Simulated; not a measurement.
Ir:

```
Ir
1.0
     0.00000    1.91560    1.91560
     1.91560    0.00000    1.91560
     1.91560    1.91560    0.00000
Ir
1
Cartesian
  0.0000 0.0000 0.0000
```

Base run:

```yaml
Program: an electronic-structure code
Functional: BLYP
Potentials_or_basis: all-electron LAPW, scalar-relativistic
Cutoff: 284 eV (chosen from the basis error)
Basis_error_allowed: 0.001 eV/atom
k_mesh: 12 × 12 × 12
Occupations: fermi-dirac, width 0.05 eV
Spin: no spin polarisation
```

Its results: pressure 28.7 GPa.

Problem. The run is repeated on the same cell with these changes: functional from BLYP to PBEsol. What comes out?

Solution. Pressure -0.7 GPa.

PBEsol binds more tightly than BLYP, so the same cell stands under less pressure.

Caveats: the pressure on the cell as given is tens of GPa (some runs).

Time and hardware: of two timed runs behind this, the shorter needed 8.4 s of wall time and the longer 9.8 s, on one thread of Arm Neoverse V1 or Arm Neoverse V2. The hosts were shared, so the times are rough. The program was a development build.
